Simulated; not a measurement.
The system is GeSe.

```
Se Ge
1.0
     0.00000    2.80845    2.80845
     2.80845    0.00000    2.80845
     2.80845    2.80845    0.00000
Se Ge
1 1
Direct
  0.50000 0.50000 0.50000
  0.00000 0.00000 0.00000
```

Measurements of this composition are mostly on another form, of space group No. 62.

* Program: an electronic-structure code
* Task: relaxation of cell and atoms
* Functional: revPBE
* Dispersion: D4
* Potentials or basis: built-in PAW
* Cutoff: 420 eV (not typed: the program's choice for these potentials)
* k mesh: 8 × 8 × 8
* Occupations: fermi-dirac, width 0.05 eV
* Spin: no spin polarisation

At the start: volume 22.15 Å³/atom.

Task: Where does the relaxation end?

Result: It ends after 4 steps and the volume is 21.46 Å³/atom (-3.1 %); space group Fm-3m (No. 225, to 0.05 Å).

The path:
```csv
step,energy change (eV),largest force (eV/Å),volume (Å³)
1,0.0000,0.0000,44.30
2,-0.0058,0.0000,43.18
3,-0.0061,0.0000,42.92
4,-0.0060,0.0000,42.92
```

Final structure:
```
Se Ge
1.0
     0.00000    2.77899    2.77899
     2.77899    0.00000    2.77899
     2.77899    2.77899    0.00000
Se Ge
1 1
Direct
  0.50000 0.50000 0.50000
  0.00000 0.00000 0.00000
```

Caveat: the plane-wave basis is chosen anew once the cell has moved, so the energies of steps on either side of that aren't comparable; the PAW data sets come from PBE, with cores solved anew for the run's functional, which leaves a small shift of forces and pressure.

Run time: the revPBE+D4 cell relaxation behind this (2 atoms in its input) took 3.7 s (wall time) on 2 threads of Intel Xeon Platinum 8488C (Sapphire Rapids), with a peak memory of 0.42 GiB. Launch command: `dft run input.yaml --threads 2 --pin off --max-ram 5632MiB --backend cpu --events-out ev --progress --plain --runs-dir out`. The host was shared with other jobs. The program was a development build.
